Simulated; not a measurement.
# What is wrong with this input? (In2Se3)

The input below was meant for crystalline In2Se3, with PBEsol, plane waves and PAW. Its settings were carried over from an input for a code that works in rydberg.

```yaml
crystal:
  lattice:
    - [3.9754087609, 0.0, 0.0]
    - [1.986098734, 3.4440312671, 0.0]
    - [0.0164400351, 0.028333768, 9.864078364]
  atoms:
    - { symbol: In, position: [0.33315194, 0.33416877, 0.8103707] }
    - { symbol: In, position: [0.66684806, 0.66583123, 0.1896293] }
    - { symbol: Se, position: [0.0, 0.0, 0.0] }
    - { symbol: Se, position: [0.3334388, 0.33118431, 0.32365472] }
    - { symbol: Se, position: [0.6665612, 0.66881569, 0.67634528] }
basis:
  ecutwfc: 30
kpoints:
  mp_grid: { grid: [10, 10, 4] }
hamiltonian:
  xc: pbesol
scf:
  occupations: { method: gaussian, width: 0.01 }
  max_iter: 77
output:
  forces: true
  stress: true
  eigenvalues: true
```

Command:

```bash
dft run input.yaml --threads 1 --pin off --max-ram 2560MiB --backend cpu --events-out ev --progress --plain --runs-dir out
```

Output, shortened (HF is the Harris–Foulkes energy, dr2 the density residual in eV):

```text
Pseudopotential: In, paw, valence charge 13, recommended cutoff 420 eV (normal)
Pseudopotential: Se, paw, valence charge 16, recommended cutoff 420 eV (normal)
Crystal: 5 atoms, lattice volume = 135.053 Å³
Basis set: ecut = 30 eV, 51 PW (Γ), exchange–correlation on 16×16×36 points (8 copies of the dense FFT grid, shifted against one another)
Bands: 44, of which v1, the nominal top of the filled ones, is band 37 counted from 1 (36 counted from 0)
Symmetry: 2 space group operations
Space group: P-1 (ITA 2), of the structure as read, at distance tolerance 5.1e-5 Å
k-points: 204 of 400
PAW frozen core: In, regenerated for the run's functional, and the local potential with it (the file was generated under x = pbe(κ = 0.804, μ = 0.2195), c = pbe(β = 0.0667))
PAW frozen core: Se, regenerated for the run's functional, and the local potential with it (the file was generated under x = pbe(κ = 0.804, μ = 0.2195), c = pbe(β = 0.0667))
Initial density: superposition of atomic densities, corrected by the library's trained network
SCF iter   1: HF=-24779.083377 eV  Δρ=1.80e0  dr2=4.52e3
SCF iter   2: HF=-20248.117193 eV  Δρ=2.59e-1  dr2=1.87e2
SCF iter   3: HF=-20130.706019 eV  Δρ=5.02e-2  dr2=9.37e0
SCF iter   4: HF=-20126.814748 eV  Δρ=8.23e-3  dr2=6.39e-1
   ...
SCF iter  10: HF=-20124.294263 eV  Δρ=1.51e-4  dr2=6.29e-5
SCF iter  11: HF=-20124.294244 eV  Δρ=1.91e-5  dr2=9.30e-7
SCF iter  12: F=-20124.294244 eV  HF=-20124.294244 eV  Δρ=3.14e-6  dr2=2.71e-8
SCF 1 converged in 12 iterations: F = -20124.294244 eV  dr2 = 2.71e-8
SCF converged after 12 iterations
Free energy (F): -20124.294244 eV
E sigma→0 (E₀):  -20124.294142 eV
Entropy (-TS):   -0.000204 eV (-0.041 meV/atom)
Fermi energy:    31.710483 eV
--- Forces (eV/Å), atoms counted from 1 ---
  atom   1  In     0.21664699     0.27935636    81.96508422
  atom   2  In    -0.21664699    -0.27935636   -81.96508422
  atom   3  Se     0.00000000     0.00000000     0.00000000
  atom   4  Se    -0.03689537     0.03006442    84.37147901
  atom   5  Se     0.03689537    -0.03006442   -84.37147901
--- Stress (GPa, compression-positive) ---
    -1841.123559       0.379963      -1.192384
        0.379963   -1842.201892      -1.241966
       -1.192383      -1.241966   -1982.993091
  P = ⅓ Tr σ = -1888.7728 GPa (-18887.728 kbar)
```

Task: The run finished without an error. What is wrong all the same?

Result: The fault is a cutoff meant in rydberg typed as eV. A bare number is read in eV; 1 Ry is 13.606 eV. The cure is a cutoff in eV, here the recommended one.

Fix (which also takes the iteration limit of the reference run):

```diff
 basis:
-  ecutwfc: 30
+  ecutwfc: 420
 scf:
-  max_iter: 77
```

Result of the mended run: a pressure of -1.01 GPa, a gap on the mesh of 0.19 eV. The faulty run's energy lay 1440 eV per atom higher.

Time of the mended run: 27 s on 1 thread of AMD EPYC 9R45 96-Core Processor (Zen 5), on a shared host, peak memory 1 GiB.